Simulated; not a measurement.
A crystal relaxed with r2SCAN has space group Pm-3m (No. 221) and a = 5.922 Å.

| atom | site | x | y | z |
| --- | --- | --- | --- | --- |
| Ca | 3d | 0.5000 | 0.0000 | 0.0000 |
| As | 1a | 0.0000 | 0.0000 | 0.0000 |
| Xx | 3c | 0.0000 | 0.5000 | 0.5000 |

The r2SCAN gap is direct at Γ: 2.01 eV. HSE06 gives a direct gap of 2.53 eV at Γ. PBE gives a direct gap of 1.64 eV at Γ. Meshes: r2SCAN 4×4×4, HSE06 4×4×4, PBE 4×4×4. r2SCAN's ε∞ is 4.5 in all directions.

Task: Which element is Xx?
A. Br
B. I
C. F
D. Cl

Result: A. Xx is Br: Ca3AsBr3 (Pm-3m) from a database of computed structures. Around Ca lie 2 As at 2.96 Å and 4 Br at 2.96 Å; around As lie 6 Ca at 2.96 Å; around Br lie 4 Ca at 2.96 Å.

Calculated for a static, non-magnetic cell.

Spin-orbit coupling is left out.

The meshes of the hybrids are coarse, so their gaps aren't converged to the digits shown.

Timing: 7 timed runs behind this (inputs of 7 atoms) needed 2.5 to 55 s of wall time each (median 7.6 s), on 4 threads of Intel Xeon 6975P-C (Granite Rapids). The hosts were shared, and the program was a development build.
